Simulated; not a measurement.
# SiO2: a test of stability by relaxation and further scans

Aim: for SiO2, break the symmetry and see whether a relaxation comes back and disturb the structure and relax it again.

Method: DFT r2SCAN, scalar-relativistic, plane waves, PAW.

2 further runs of the same task are left out: 2 set aside as unsound or not needed.

### 1 The starting structure

It takes space group P4_2/mnm (No. 136, tetragonal). The conventional cell has a = 4.185 Å, b = 4.185 Å, c = 2.669 Å, α = 90.00°, β = 90.00°, γ = 90.00°. Si (site symmetry mmm) has 6 O at 1.76 to 1.81 Å as nearest neighbours. O (site symmetry m2m) is surrounded by 3 Si at 1.76 to 1.81 Å.

Coordinates:

```cif
data_structure
_symmetry_space_group_name_H-M 'P 1'
_symmetry_Int_Tables_number 1
_cell_length_a 4.1854
_cell_length_b 4.1854
_cell_length_c 2.6687
_cell_angle_alpha 90.000
_cell_angle_beta 90.000
_cell_angle_gamma 90.000
_cell_volume 46.75
loop_
_atom_site_label
_atom_site_type_symbol
_atom_site_fract_x
_atom_site_fract_y
_atom_site_fract_z
_atom_site_occupancy
Si1 Si 0.50000 0.50000 0.50000 1
Si2 Si 0.00000 0.00000 0.00000 1
O1 O 0.69389 0.69389 0.00000 1
O2 O 0.19389 0.80611 0.50000 1
O3 O 0.30611 0.30611 0.00000 1
O4 O 0.80611 0.19389 0.50000 1
```

It goes back to an entry of the Materials Project, which need not be the stable form.

It is the result of an earlier relaxation at this level (volume 7.79 Å³/atom; gap on the mesh: 6.51 eV).

### 2 Zero of the scan

input.yaml reads:

```yaml
crystal:
  lattice:
    - [4.1854060782, 0.0, 0.0]
    - [0.0, 4.1854060782, 0.0]
    - [0.0, 0.0, 2.6687449776]
  atoms:
    - { symbol: Si, position: [0.5, 0.5, 0.5] }
    - { symbol: Si, position: [0.0, 0.0, 0.0] }
    - { symbol: O, position: [0.6938852015, 0.6938852015, 0.0] }
    - { symbol: O, position: [0.1938852015, 0.8061147985, 0.5] }
    - { symbol: O, position: [0.3061147985, 0.3061147985, 0.0] }
    - { symbol: O, position: [0.8061147985, 0.1938852015, 0.5] }
basis:
  ecutwfc: 500
kpoints:
  mp_grid: { grid: [6, 6, 8] }
hamiltonian:
  xc: r2scan
scf:
  occupations: { method: gaussian, width: 0.05 }
output:
  forces: true
  stress: true
  eigenvalues: true
  write_density: true
  write_potential: true
  elf: true
  volumetric_format: npy
```

Launch:

```sh
dft run input.yaml --threads 1 --pin off --max-ram 2560MiB --backend cpu --events-out ev --progress --plain --runs-dir out
```

The log of the run, shortened:

```text
Warning: RAYON_NUM_THREADS=1 ignored (pool sized by the plan → 1); use --threads N
[...]
Pseudopotentials: kind: paw
Pseudopotential: Si, paw, valence charge 4, recommended cutoff 500 eV (meta_gga), Si.paw
Pseudopotential: O, paw, valence charge 6, recommended cutoff 500 eV (meta_gga), O.paw
Functional definition: r2SCAN
[...]
Crystal: 6 atoms, lattice volume = 46.750 Å³
Basis set: ecut = 500 eV, 1177 PW (Γ), exchange–correlation on 128×128×80 points (64 copies of the dense FFT grid, shifted against one another)
Bands: 22, of which v1, the nominal top of the filled ones, is band 16 counted from 1 (15 counted from 0)
Symmetry: 16 space group operations
[...]
SCF converged after 7 iterations
Free energy (F): -3559.337031 eV
[...]
E sigma→0 (E₀):  -3559.337031 eV
Fermi energy:    13.371690 eV
[...]
--- Forces (eV/Å), atoms counted from 1 ---
  atom   1  Si    -0.00000000    -0.00000000     0.00000000
  atom   2  Si    -0.00000000    -0.00000000     0.00000000
  atom   3  O      0.00115625     0.00115625     0.00000000
  atom   4  O      0.00115625    -0.00115625     0.00000000
  atom   5  O     -0.00115625    -0.00115625     0.00000000
  atom   6  O     -0.00115625     0.00115625     0.00000000
[...]
--- Stress (GPa, compression-positive) ---
       -0.019546       0.000000       0.000000
        0.000000      -0.019546       0.000000
        0.000000       0.000000       0.006808
  P = ⅓ Tr σ = -0.0108 GPa (-0.108 kbar)
--- Band table (eV; the first three rows and the last of 50) ---
[... band rows left out ...]
[...]
```

It took 18 s on 1 thread of Intel Xeon at 2.50GHz (Skylake/Cascade Lake), shared host; peak memory 0.45 GiB.

Density in a lattice plane of the grid's cell (edges 4.19 and 4.19 Å, at 0.000 of the third edge), which holds Si and O.

Values in e/Å³, 12 rows by 12 columns:
```
0.12 0.20 0.27 0.19 0.10 0.07 0.12 0.26 0.47 0.56 0.50 0.27
0.26 0.27 0.26 0.17 0.10 0.11 0.33 1.06 2.27 2.04 1.09 0.50
0.23 0.19 0.17 0.13 0.10 0.17 0.69 2.95 6.44 5.25 2.04 0.56
0.14 0.10 0.10 0.10 0.10 0.21 0.83 3.44 7.04 6.44 2.27 0.47
0.08 0.07 0.11 0.17 0.21 0.26 0.56 1.65 3.44 2.95 1.06 0.26
0.06 0.12 0.33 0.69 0.83 0.56 0.41 0.56 0.83 0.69 0.33 0.12
0.08 0.26 1.06 2.95 3.44 1.65 0.56 0.26 0.21 0.17 0.11 0.07
0.14 0.47 2.27 6.44 7.04 3.44 0.83 0.21 0.10 0.10 0.10 0.10
0.23 0.56 2.04 5.25 6.44 2.95 0.69 0.17 0.10 0.13 0.17 0.19
0.26 0.50 1.09 2.04 2.27 1.06 0.33 0.11 0.10 0.17 0.26 0.27
0.12 0.27 0.50 0.56 0.47 0.26 0.12 0.07 0.10 0.19 0.27 0.20
0.04 0.12 0.26 0.23 0.14 0.08 0.06 0.08 0.14 0.23 0.26 0.12
```
Columns run along the first of these edges and rows up along the second, over one cell in 12 and 12 even steps from the bottom left corner. Atoms in the plane (fractional): Si at (0.00, 0.00), O at (0.69, 0.69), O at (0.31, 0.31).

ELF in the same plane.

Ten even steps from ' ' (0.02) to '@' (0.86):
```
....    ......            ..::--========--::....
      ......            ::==**##%%%%%%%%##**--..
    ........          ::++##@@@@@@@@@@@@@@%%**::
..........            --##@@@@@@@@@@@@@@@@@@##--
....                ..==##@@@@%%****##@@@@@@##==
..                  ..==##@@%%**----**%%@@@@##--
                    ..--**%%%%**====##@@@@@@**--
              ....  ..::==##%%%%##%%@@@@@@%%**::
      ..::----==--::....::==**%%%%@@@@@@%%**==..
    ..--++########++==::..::==++########++--..  
  ..==**%%@@@@@@%%%%**==::....::--==----::..    
  ::**%%@@@@@@%%##%%%%##==::..  ....            
  --**@@@@@@##====**%%%%**--..                  
..--##@@@@%%**----**%%@@##==..                  
..==##@@@@@@##****%%@@@@##==..                ..
..--##@@@@@@@@@@@@@@@@@@##--            ........
  ::**%%@@@@@@@@@@@@@@##++::          ........  
  ..--**##%%%%%%%%##**==::            ......    
......::--========--::..            ......    ..
++::    ........                  ........    ::
```
Columns run along the first of these edges and rows up along the second, over one cell in 24 and 20 even steps from the bottom left corner. Atoms in the plane (fractional): Si at (0.00, 0.00), O at (0.69, 0.69), O at (0.31, 0.31).

Both are smooth fields of the valence electrons: close to the nuclei they are not physical.

The highest ELF values outside the cores: 0.88 on the O–Si line, 0.7 Å from O; 0.85 beside O, off the lines to its neighbours, 0.6 Å from O.

The reference gives a free energy of -3559.3370 eV, pressure -0.01 GPa, largest force 0.002 eV/Å and gap on the mesh 6.51 eV.

### 3 Breaking the symmetry

Cell sheared at random, sigma 0.06, atoms nudged by 0.01 Å. Displacements in the unstrained cell, with the mean shift removed:

```
atom  ux (Å)  uy (Å)  uz (Å)
 Si1  -0.007   0.011   0.006
 Si2  -0.006  -0.026   0.008
  O3   0.010   0.011  -0.008
  O4  -0.006  -0.008   0.007
  O5   0.003   0.002  -0.010
  O6   0.005   0.010  -0.003
```

Strain (xx, yy, zz, yz, xz, xy; engineering shear): (-0.0436, 0.0266, 0.0170, -0.1521, 0.0899, -0.0613).

### 4 The disturbed cell, one point

input.yaml reads:

```yaml
crystal:
  lattice:
    - [4.002852777, -0.1281840596, 0.1880970331]
    - [-0.1281840596, 4.2967349256, -0.3183843782]
    - [0.1199365135, -0.2030117734, 2.7141599027]
  atoms:
    - { symbol: Si, position: [0.4984162269, 0.5026224353, 0.5022784719] }
    - { symbol: Si, position: [-0.0014491758, -0.0062949705, 0.0028238388] }
    - { symbol: O, position: [0.6963589879, 0.6964962132, -0.0031076027] }
    - { symbol: O, position: [0.192385545, 0.8041988004, 0.5025996802] }
    - { symbol: O, position: [0.3068869956, 0.3067063583, -0.0036234665] }
    - { symbol: O, position: [0.8074014203, 0.1962711633, 0.4990290784] }
basis:
  ecutwfc: 500
kpoints:
  mp_grid: { grid: [6, 6, 8] }
hamiltonian:
  xc: r2scan
scf:
  occupations: { method: gaussian, width: 0.05 }
output:
  forces: true
  stress: true
  eigenvalues: true
```

Launch:

```sh
dft run input.yaml --threads 1 --pin off --max-ram 2560MiB --backend cpu --events-out ev --progress --plain --runs-dir out
```

The log of the run, shortened:

```text
Warning: RAYON_NUM_THREADS=1 ignored (pool sized by the plan → 1); use --threads N
[...]
Pseudopotentials: kind: paw
Pseudopotential: Si, paw, valence charge 4, recommended cutoff 500 eV (meta_gga), Si.paw
Pseudopotential: O, paw, valence charge 6, recommended cutoff 500 eV (meta_gga), O.paw
Functional definition: r2SCAN
[...]
Crystal: 6 atoms, lattice volume = 46.291 Å³
[...]
--- Stress (GPa, compression-positive) ---
       26.392770      16.310980     -24.486820
       16.310984       4.573073      35.845240
      -24.486827      35.845234       3.991618
  P = ⅓ Tr σ = 11.6525 GPa (116.525 kbar)
--- Band table (eV; the first three rows and the last of 148) ---
  k-point 0: bands = ["-13.3465", "-10.0113", "-9.3277", "-8.9729", "-0.7192", "3.3928", "3.8429", "4.0852", "4.9823", "5.3408", "6.4464", "7.4137", "7.9059", "9.3345", "9.8465", "10.5756", "16.1349", "17.7585", "18.1027", "19.5005", "22.4367"]
[...]
```

Run time: 61 s. Hardware: 1 thread of Intel Xeon at 2.50GHz (Skylake/Cascade Lake), shared host; peak memory 0.53 GiB.

[end of part 1 of 3]
